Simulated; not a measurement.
# CsTe2O6: the band gap up the ladder of functionals

An exercise on one series of results from a longer session: the logs are not shown, and one member is left open.

Program: an electronic-structure code. PAW datasets, plane waves. Computed at 0 K without zero-point motion; spin polarisation is off.

## The cell

The cell was relaxed beforehand with r2SCAN.

Space group R-3m (No. 166), trigonal; conventional cell a = 7.317 Å, c = 18.371 Å, 15.77 Å³ an atom. Near Cs stand 9 O at 3.20–3.66 Å; near Te stand 6 O at 1.90–1.95 Å; near Te stand 6 O at 2.10 Å; near O stand 2 Te at 1.95 Å; near O stand 2 Te at 1.90–2.10 Å.

Coordinates:

```
Cs Te O
1.0
     3.65862    2.11231    6.12353
    -3.65862    2.11231    6.12353
     0.00000   -4.22461    6.12353
Cs Te O
2 4 12
Direct
  0.87731 0.87731 0.87731
  0.12269 0.12269 0.12269
  0.50000 0.00000 0.50000
  0.50000 0.50000 0.00000
  0.50000 0.50000 0.50000
  0.00000 0.50000 0.50000
  0.57482 0.18487 0.18487
  0.83777 0.42895 0.42895
  0.81513 0.42518 0.81513
  0.18487 0.57482 0.18487
  0.42895 0.42895 0.83777
  0.42518 0.81513 0.81513
  0.42895 0.83777 0.42895
  0.57105 0.16223 0.57105
  0.81513 0.81513 0.42518
  0.57105 0.57105 0.16223
  0.16223 0.57105 0.57105
  0.18487 0.18487 0.57482
```

The first run:

File input.yaml:

```yaml
crystal:
  lattice:
    - [3.6586219561, 2.1123063712, 6.1235339695]
    - [-3.6586219561, 2.1123063712, 6.1235339695]
    - [0.0, -4.2246127424, 6.1235339695]
  atoms:
    - { symbol: Cs, position: [0.8773129966, 0.8773129966, 0.8773129966] }
    - { symbol: Cs, position: [0.1226870034, 0.1226870034, 0.1226870034] }
    - { symbol: Te, position: [0.5, 0.0, 0.5] }
    - { symbol: Te, position: [0.5, 0.5, 0.0] }
    - { symbol: Te, position: [0.5, 0.5, 0.5] }
    - { symbol: Te, position: [0.0, 0.5, 0.5] }
    - { symbol: O, position: [0.5748180134, 0.1848739756, 0.1848739756] }
    - { symbol: O, position: [0.8377686993, 0.4289488723, 0.4289488723] }
    - { symbol: O, position: [0.8151260244, 0.4251819866, 0.8151260244] }
    - { symbol: O, position: [0.1848739756, 0.5748180134, 0.1848739756] }
    - { symbol: O, position: [0.4289488723, 0.4289488723, 0.8377686993] }
    - { symbol: O, position: [0.4251819866, 0.8151260244, 0.8151260244] }
    - { symbol: O, position: [0.4289488723, 0.8377686993, 0.4289488723] }
    - { symbol: O, position: [0.5710511277, 0.1622313007, 0.5710511277] }
    - { symbol: O, position: [0.8151260244, 0.8151260244, 0.4251819866] }
    - { symbol: O, position: [0.5710511277, 0.5710511277, 0.1622313007] }
    - { symbol: O, position: [0.1622313007, 0.5710511277, 0.5710511277] }
    - { symbol: O, position: [0.1848739756, 0.1848739756, 0.5748180134] }
kpoints:
  mp_grid: { grid: [4, 4, 4] }
  band_path:
    path:
      - [[0.0, 0.0, 0.0], [0.5, 0.5, 0.5], [0.754006832762, 0.245993167238, 0.5]]
      - [[0.5, -0.245993167238, 0.245993167238], [0.5, -3.240349893746e-18, 1.451237201639e-17], [0.0, 0.0, 0.0], [0.372996583619, -0.372996583619, -3.803123192247e-34]]
      - [[0.627003416381, 5.365330036855e-17, 0.372996583619], [0.5, -8.456850672615e-18, 0.5], [0.0, 0.0, 0.0]]
    npoints: 10
hamiltonian:
  xc: pbe
scf:
  occupations: { method: fermi_dirac, width: 0.02 }
  n_extra_bands: 8
output:
  forces: true
  stress: true
  eigenvalues: true
  write_density: true
  write_potential: true
  elf: true
  volumetric_format: npy
```

Among the steps run: Band structure with PBE; r2SCAN; Single point with HSE06; Single point with PBE+SOC; PBE0.

One of the session's tables, all rows but one given; the rest of the session is left out.

```
  level  gap (eV)
    PBE      0.79
 r2SCAN      0.97
  HSE06      1.53
PBE+SOC      0.80
   PBE0         ?
```

Q: Estimate the row for PBE0 from the others.

As computed: gap (eV): 2.16. In the column «gap (eV)» it is the highest.

In words: The gap runs from 0.79 eV (PBE) to 2.16 eV (PBE0). Against HSE06, PBE is short by 0.74 eV, at 52 % of it, and r2SCAN 63 %. PBE0 lies 0.63 eV above HSE06, which differs from it by screening the long-range exchange.

To keep in mind: Warnings in the runs' records: stress exchange threshold loose, stress scf threshold loose.

Run times: 5 timed runs behind this (inputs of 18 atoms) took 4.9 s to 2.3 min of wall time each (median 12 s), on one NVIDIA H100 GPU, with 4 threads of AMD EPYC 7R13 (Zen 3). Among them: r2SCAN single point, 8.5 s; PBE band structure, 12 s; HSE06 single point, 2.3 min; PBE0 single point, 2.3 min. This isn't a like-for-like benchmark. The hosts were shared, and the program was a development build.
